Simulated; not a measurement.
Li2HfN2 (P-3m1)

The calculation used DFT PBE, scalar-relativistic, plane waves, PAW.

Plane waves to 420 eV, a k mesh through Γ of 9×9×6 on the computed 5-atom cell and Gaussian smearing (0.02 eV); no spin polarisation.

The structure is relaxed at this level of theory with its symmetry kept. Whether it is the stable form of this composition wasn't checked.

Symmetry: P-3m1, No. 164, trigonal system. Conventional cell: a = 3.259 Å, b = 3.259 Å, c = 5.469 Å, α = 90.00°, β = 90.00°, γ = 120.00°. Li (site symmetry 3m) is surrounded by 4 N at 2.08 to 2.17 Å and 3 Li at 2.28 Å. Hf (site symmetry -3m) has 6 N at 2.24 Å as nearest neighbours. N (site symmetry 3m) is surrounded by 4 Li at 2.08 to 2.17 Å and 3 Hf at 2.24 Å.

| Quantity | Value |
| --- | --- |
| Volume per atom | 10.06 Å³ |
| Formation energy from the elements' standard states (uncorrected) | -1.167 eV/atom |
| Kohn–Sham band gap | 1.83 eV |
| Löwdin character of the top 1 eV of the valence band | N 2p 90 % |
| Löwdin character of the lowest 1 eV of the conduction band | Hf 5d 65 %, N 2p 22 % |
| Bader charges (e) | Li (2 in the cell) 0.84, Hf (1 in the cell) 2.25, N (2 in the cell) -1.96 |

Spin-orbit coupling is left out, which matters for the bands of heavy elements.

Cost: 4 timed runs behind this took 3.3 to 49 s of wall time each, on one thread (processor not recorded). For example: PBE single point, 49 s. The program was a development build.
